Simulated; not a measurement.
MgO2: the effect of functional

Crystal: MgO2.

```
Mg O
1.0
     1.61539    0.93265    3.51712
    -1.61539    0.93265    3.51712
     0.00000   -1.86529    3.51712
Mg O
1 2
Direct
  0.00000 0.00000 0.00000
  0.57121 0.57121 0.57121
  0.42879 0.42879 0.42879
```

The cell comes from a database or a generator and needn't be the stable form of this composition.

The cell isn't the ideal one: volume scaled by 1.02.

Alike in all runs:

```yaml
Program: an electronic-structure code
Task: single point
Potentials_or_basis: all-electron LAPW, scalar-relativistic
Basis_error_allowed: 0.002 eV/atom
k_mesh: 10 × 10 × 10
Occupations: fermi-dirac, width 0.05 eV
Spin: no spin polarisation
```

| functional | cutoff | gap on the mesh (eV) | pressure (GPa) | largest force (eV/Å) |
| --- | --- | --- | --- | --- |
| LDA | 546 eV (chosen from the basis error) | ? | ? | ? |
| PBEsol | 545 eV (chosen from the basis error) | 2.12 | -7.1 | 0.39 |
| r2SCAN | 546 eV (chosen from the basis error) | 2.82 | -7.7 | 0.24 |

Task: What does the run with functional LDA give?

Result: gap on the mesh 2.07 eV; pressure -12.0 GPa; largest force 0.50 eV/Å.

A k mesh can miss the band edges.

Wall times with 3 atoms in the input: LDA single point, 19 s; PBEsol single point, 20 s; r2SCAN single point, 23 s. They ran on 2 threads of Arm Neoverse V1. This isn't a like-for-like benchmark. The hosts were shared, so the times are rough. The program was a development build.
